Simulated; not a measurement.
**Point defect: S vacancy in Zn₂SeS**

Method: DFT PBE, scalar-relativistic, plane waves, PAW. Settings: 420 eV cutoff, 3×3×3 k-mesh, Gaussian smearing of 0.01 eV, collinear spin in charge +1 alone.

Host crystal, relaxed:

```
Zn Se S
1.0
     3.95028    0.00000    0.00000
     0.00000    3.95028    0.00000
     0.00000    0.00000    5.58667
Zn Se S
2 1 1
Direct
  0.50000 0.00000 0.76307
  0.00000 0.50000 0.23693
  0.00000 0.00000 0.50000
  0.50000 0.50000 0.00000
```

Supercell of 32 atoms, rows in host cell vectors: 0 -2 1; -2 0 -1; 2 0 -1. Atoms relax at the host's cell, keeping the symmetry that the supercell leaves at the site. The cell is small, so energies carry finite-size errors of tenths of an eV. The host's Kohn–Sham gap is 1.48 eV. Atoms are taken from and returned to the elements' standard states. Charged cells are corrected for image charges with the computed static dielectric tensor (mean 10.1) and aligned with the host's potential at far atoms (alignment terms reach 0.97 eV; the program doubts the alignment in some charges, where it is up to 0.97 eV). No band-filling term is added, and the Fermi level counts from the host's valence band top.

Defect: S vacancy at (0.500, 0.500, 0.000) of the host cell.

Problem. What is the formation energy of the neutral defect?

Solution. 3.75 eV.

Problem. Does the neutral defect carry a moment, and how do its surroundings relax?

Solution. The neutral run had no spin polarisation, so a moment wasn't tested. The nearest neighbours before are 4 Zn at 2.38 Å; after relaxation the atoms near the site are 4 Zn at 2.12 Å; the largest move is 0.26 Å.

Problem. Charges +2, +1, 0 were computed. Which is stable where in the gap?

Solution. Among the charges computed the stable one is +2 at the valence band top, changing to 0 at 1.23 eV. In charge +1 the cell has partly filled bands: a level of the defect may be part filled, the carrier may sit in the host's bands, or levels may cross between the k points, so transitions that involve it are doubtful. Without the alignment that the program doubts, the level (+2/+1) would lie at 1.03 eV, inside the gap, so these runs don't decide whether the defect changes charge there. Levels between neighbouring charges: (+2/+1) 1.60 eV, (+1/0) 0.85 eV.

Cost: 4 runs of about 82 core-minutes in all, on Arm Neoverse V2 (shared hosts).